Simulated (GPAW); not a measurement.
Write an ASE script for GPAW 26.7.0 that does the following.

| Property | Result |
| --- | --- |
| Task | single point |
| Functional | PBE |
| Potentials or basis | GPAW PAW data sets (gpaw-data 1.2.1) |
| Cutoff | 600 eV |
| Basis | pw |
| k mesh | 8 × 8 × 4 |
| Occupations | gaussian, width 0.022 eV |
| Spin | collinear spin, ferromagnetic start |
| Starting moments | [0.0, 0.0, 3.0] μB |
| Maxiter | 150 |

The structure of FeI2 lies in FeI2.xyz:

```xyz
3
Lattice="4.0400000000 0.0000000000 0.0000000000 -2.0200000000 3.4987426313 0.0000000000 0.0000000000 0.0000000000 6.7500000000" Properties=species:S:1:pos:R:3 pbc="T T T"
I      2.0200000002      1.1662475437      5.0625000000
I     -0.0000000002      2.3324950876      1.6875000000
Fe     0.0000000000      0.0000000000      0.0000000000
```

The input as run:

run.py

```python
from ase.dft.bandgap import bandgap
from ase.io import read, write
from ase.units import Bohr, GPa
from gpaw import GPAW, PW
from gpaw.elf import elf_from_dft_calculation

atoms = read('FeI2.xyz')
atoms.set_initial_magnetic_moments([0.0, 0.0, 3.0])

calc = GPAW(mode=PW(600),
            xc='PBE',
            kpts={'size': (8, 8, 4), 'gamma': True},
            occupations={'name': 'methfessel-paxton', 'order': 0, 'width': 0.022},
            nbands=23,
            convergence={'density': 1e-05, 'energy': 1e-05},
            maxiter=150,
            txt='gpaw.txt')
atoms.calc = calc
energy = atoms.get_potential_energy()
forces = atoms.get_forces()
stress = atoms.get_stress()
calc.write('gs.gpw')
write('result.traj', atoms)
print(f'Energy: {energy:.6f} eV')
print('Forces (eV/A):')
print(forces.round(4))
print('Stress (GPa):', (stress / GPa).round(3))
print('Moments:', calc.get_magnetic_moments().round(3))
print('Fermi level:', round(calc.get_fermi_level(), 4), 'eV')
print(f'Gap: {bandgap(calc)[0]:.4f} eV, direct: {bandgap(calc, direct=True)[0]:.4f} eV')

# fields on the real-space grid
write('density.cube', atoms, data=calc.get_pseudo_density() * Bohr**3)
write('potential.cube', atoms, data=calc.get_electrostatic_potential())
write('spin.cube', atoms, data=(calc.get_pseudo_density(spin=0) - calc.get_pseudo_density(spin=1)) * Bohr**3)
write('elf.cube', atoms, data=elf_from_dft_calculation(calc).data)
```

Potentials or basis: GPAW PAW data sets (gpaw-data 1.2.1), pw.

Launch:

```console
$ OMP_NUM_THREADS=1 python run.py
```

It gave:

```json
{
 "Pressure": "-1.1 GPa",
 "Largest force": "0.561 eV/Å",
 "Band gap on the k mesh": "none (metal or under the smearing width)",
 "Net moment": "4.00 μB per cell",
 "Site moments": "I +0.13; Fe +3.33 μB"
}
```

Caveat: the cell's inner coordinates are idealised or old, which leaves forces on the atoms; this functional lacks dispersion, which binds the layers, so the pressure and a relaxed spacing across them are unreliable; semilocal functionals often make such compounds metallic where correlation or magnetic order opens a gap, which also shifts bond lengths.

It took 2.8 min on 1 thread of Arm Neoverse V1 (shared host), peak memory 0.29 GiB.
